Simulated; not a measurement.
A run of the program is set up as follows.

File input.yaml:

```yaml
crystal:
  lattice: { a: 4.56583107, b: 4.56583107, c: 4.56583107, alpha: 90.0, beta: 90.0, gamma: 90.0 }
  space_group: 216
  reduce_to_primitive: true
  atoms:
    - { symbol: Si, wyckoff: "4a", position: [0.0, 0.0, 0.0] }
    - { symbol: C, wyckoff: "4c", position: [0.25, 0.25, 0.25] }
hamiltonian:
  xc: pbe0
  pseudopotentials: { kind: paw, source: jth }
  dispersion: d3bjatm
kpoints:
  mp_grid: { grid: [6, 6, 6] }
scf:
  occupations: { method: fermi_dirac, width: 0.025 }
  n_extra_bands: 6
output:
  forces: true
  stress: true
  eigenvalues: true
  dos: { projected: false, de: 0.05 }
  write_density: true
  write_potential: true
  elf: true
  volumetric_format: npy
```

Potentials or basis: JTH PAW.

Run with:

```sh
$ dft run input.yaml --threads 1 --pin off --max-ram 2560MiB --backend cpu --events-out ev --progress --plain --runs-dir out
```

(1) Estimate the pressure.

(2) Estimate the band gap on the k mesh.

Answers

(1) -29.2 GPa.

(2) 3.02 eV, indirect (least direct gap 6.26 eV).

Caveat: the thresholds are loose for stress.

The run behind this (2 atoms in its input) took 30 s of wall time on one thread of Arm Neoverse V1, with a peak memory of 0.82 GiB. The host was shared with other jobs. The program was a development build.
